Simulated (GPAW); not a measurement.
The system is TiPt.

```
Pt Ti
1.0
     3.19200    0.00000    0.00000
     0.00000    3.19200    0.00000
     0.00000    0.00000    3.19200
Pt Ti
1 1
Direct
  0.00000 0.00000 0.00000
  0.50000 0.50000 0.50000
```

| Quantity | Value |
| --- | --- |
| Program | GPAW 26.7.0 |
| Task | relaxation of cell and atoms |
| Functional | LDA |
| Potentials or basis | the program's PAW data sets (release 1.2.1) made for this functional |
| Cutoff | 600 eV |
| Basis | pw |
| k mesh | 8 × 8 × 8 |
| Occupations | methfessel-paxton, width 0.1 eV |
| Spin | no spin polarisation |

At the start: pressure -13.4 GPa; volume 16.26 Å³/atom.

Problem. How do energy, volume and symmetry change on relaxing?

Solution. Over 4 steps the energy falls by 47.9 meV/atom and the volume is 15.11 Å³/atom (-7.1 %); space group Pm-3m (No. 221, to 0.05 Å).

The path:
```csv
step,energy change (eV),largest force (eV/Å),pressure (GPa),volume (Å³)
1,0.0000,0.0000,-13.45,32.52
2,-0.0620,0.0000,-8.66,31.59
3,-0.0950,0.0000,0.94,30.08
4,-0.0959,0.0000,-0.05,30.22
```

Final structure:
```
Pt Ti
1.0
     3.11480    0.00000    0.00000
     0.00000    3.11480    0.00000
     0.00000    0.00000    3.11480
Pt Ti
1 1
Direct
  0.00000 0.00000 0.00000
  0.50000 0.50000 0.50000
```

Caveat: the real-space grid changes only in steps as the cell moves; this smearing can pin the Fermi level at a band edge.

Timing: the LDA cell relaxation behind this (2 atoms in its input) took 26 s of wall time on one thread of AMD EPYC 9R45 (Zen 5). The host was shared with other jobs, which can slow a run.
